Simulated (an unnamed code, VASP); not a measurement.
## HfH3 in VASP and in the unnamed code

```xyz
4
Lattice="-1.5174 1.5127 3.0645 1.5001 -1.5230 3.0610 1.5468 1.5525 -3.0697" Properties=species:S:1:pos:R:3 pbc="T T T"
Hf   -0.0168   -0.0113    0.0074
H     0.0258    1.4702    1.5428
H     1.4916   -0.0155    1.4078
H    -0.0278   -0.0513    3.1766
```

Change from the starting cell: kmesh displaced: [6, 6, 8] Gamma-centred.

Alike in both runs: task single point; functional PBEsol; k mesh 6 × 6 × 8; occupations gaussian, width 0.1 eV; no spin polarisation.

|  | VASP | unnamed code |
| --- | --- | --- |
| version | VASP 6.6.1 | unnamed code |
| potentials or method | VASP PAW PBE potentials, release 64 (Hf_pv, H) | scalar-relativistic, plane waves, PAW |
| plane-wave cutoff (eV) | 520 | 420 |
| valence electrons in the cell | 13 | 29 |

The unnamed code gave:

| Item | Value |
| --- | --- |
| gap on the k mesh at the Fermi level (eV) | none |
| pressure (GPa) | -4.6 |
| largest component of the traceless stress (GPa) | 4.48 |
| rms of the force components (eV/Å) | 0.208 |

Problem. Which values does VASP return?

Solution. gap on the k mesh at the Fermi level (eV): none; pressure (GPa): -5.5; largest component of the traceless stress (GPa): 4.40; rms of the force components (eV/Å): 0.210.

Atom by atom the forces differ by 0.002 eV/Å (rms over components). A gap of «none» marks a metal or a gap that the smearing closes. The two sets of potentials don't hold the same shells in valence.

Caveats: the k mesh is coarse (spacing up to 0.38 Å⁻¹), so the values aren't converged; the PAW data sets were made with another functional, which shifts forces and pressure a little (VASP). Spin-orbit coupling is left out, which matters for the levels of Hf.
